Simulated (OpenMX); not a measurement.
A run of OpenMX 3.8.5:

File Si.dat:

```
System.CurrrentDirectory             ./
System.Name                          Si
DATA.PATH                            ./DFT_DATA13
level.of.stdout                      1
level.of.fileout                     0
Species.Number                       1
<Definition.of.Atomic.Species
  Si  Si7.0-s2p2d1           Si_PBE13
Definition.of.Atomic.Species>

Atoms.Number                         6
Atoms.SpeciesAndCoordinates.Unit     FRAC
<Atoms.SpeciesAndCoordinates
    1  Si    0.5011050000    0.7516610000    0.2521510000   2.000  2.000
    2  Si    0.2455790000    0.7491610000    0.4946220000   2.000  2.000
    3  Si    0.2569390000    0.5059100000    0.7511720000   2.000  2.000
    4  Si    0.5009960000    0.2474460000    0.7432780000   2.000  2.000
    5  Si    0.7512140000    0.5048140000    0.2496510000   2.000  2.000
    6  Si    0.7514790000    0.2569920000    0.4986460000   2.000  2.000
Atoms.SpeciesAndCoordinates>

Atoms.UnitVectors.Unit               Ang
<Atoms.UnitVectors
    -3.3360831900    3.3360831900    3.3360831900
     3.3360831900   -3.3360831900    3.3360831900
     3.3360831900    3.3360831900   -3.3360831900
Atoms.UnitVectors>

scf.XcType                           GGA-PBE
scf.SpinPolarization                 off
scf.ElectronicTemperature            580.226
scf.energycutoff                     300.0
scf.maxIter                          100
scf.EigenvalueSolver                 band
scf.Kgrid                            7 7 7
scf.Mixing.Type                      rmm-diisk
scf.Init.Mixing.Weight               0.05
scf.Min.Mixing.Weight                0.001
scf.Max.Mixing.Weight                0.3
scf.Mixing.History                   25
scf.Mixing.StartPulay                8
scf.criterion                        1.0e-8
scf.stress.tensor                    on
MD.Type                              nomd
```

Potentials or basis: OpenMX 2013 PBE set, Si7.0-s2p2d1, grid cutoff 300 Ry.

The run is started by

```console
$ openmx Si.dat -nt 1 > Si.std
```

Hardware: 1 thread of Arm Neoverse V2, on a shared host.

**Question.** Estimate the wall time of this run.

**Answer.** Wall time 93 s on 1 thread of Arm Neoverse V2 (shared host), peak memory 0.66 GiB. Counts: k points 172, basis 78, scf iterations 18.
